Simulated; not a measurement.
**LiAg: from pressures at one cell to lattice constants**

```cif
data_structure
_symmetry_space_group_name_H-M 'Pm-3m'
_symmetry_Int_Tables_number 221
_cell_length_a 3.1680
_cell_length_b 3.1680
_cell_length_c 3.1680
_cell_angle_alpha 90.000
_cell_angle_beta 90.000
_cell_angle_gamma 90.000
_cell_volume 31.79
loop_
_atom_site_label
_atom_site_type_symbol
_atom_site_symmetry_multiplicity
_atom_site_Wyckoff_symbol
_atom_site_fract_x
_atom_site_fract_y
_atom_site_fract_z
_atom_site_occupancy
Li1 Li 1 a 0.00000 0.00000 0.00000 1
Ag1 Ag 1 b 0.50000 0.50000 0.50000 1
```

The runs use the primitive cell with vectors (3.168, 0.000, 0.000), (0.000, 3.168, 0.000), (0.000, 0.000, 3.168) Å, to which the k mesh refers.

Symmetry: Pm-3m, No. 221, cubic system. Conventional cell: a = 3.168 Å, b = 3.168 Å, c = 3.168 Å, α = 90.00°, β = 90.00°, γ = 90.00°. Li (site symmetry m-3m) is surrounded by 8 Ag at 2.74 Å. Around Ag (site symmetry m-3m) lie 8 Li at 2.74 Å.

The cell is COD entry 9008815, as deposited and not checked against the literature; nothing was relaxed.

All-electron LAPW, scalar-relativistic.

Numerical set-up: a Γ-centred 13×13×13 k mesh, Fermi–Dirac smearing of 0.05 eV, basis error target 0.5 meV/atom, no spin polarisation.

With PBE, a Birch–Murnaghan fit over five volumes gives V0 = 16.04 Å³/atom, B0 = 41.8 GPa and B0′ = 4.81. At the listed cell (15.90 Å³/atom) the functionals give these pressures:

```
functional  P (GPa)
       PBE     0.39
       LDA    -5.16
    PBEsol    -2.44
    r²SCAN    -1.00
```

Question: Taking the stiffness at this cell, B = B0 + B0′P = 43.7 GPa, to hold for all functionals, estimate each one's zero-pressure volume for this shape.

Answer: Murnaghan's form from the cell, V0 = V (1 − B0′P/B)^(−1/B0′), gives PBEsol 15.13, r²SCAN 15.56 Å³/atom, against 16.04 for PBE; in length, PBEsol -1.9 %, r²SCAN -1.0 % from PBE. Each functional's own stiffness differs, by 20 to 30 % at times, and the shifts of volume are uncertain by as much. LDA lies too far from zero pressure for this estimate.

Question: A second r²SCAN run at V/V(cell) = 0.96 gives 0.86 GPa. Use both r²SCAN points to improve its estimate.

Answer: The mean modulus over that step is −ΔP/Δln V = 46 GPa. A Murnaghan curve with the same B0′ through both points has B0 = 46 GPa and V0 = 15.54 Å³/atom, which confirms the first estimate of 15.56.

Cost: 9 timed runs behind this (inputs of 2 atoms) took 6.4 to 15 s of wall time each (median 9.8 s), on one thread (processor not recorded). The program was a development build.
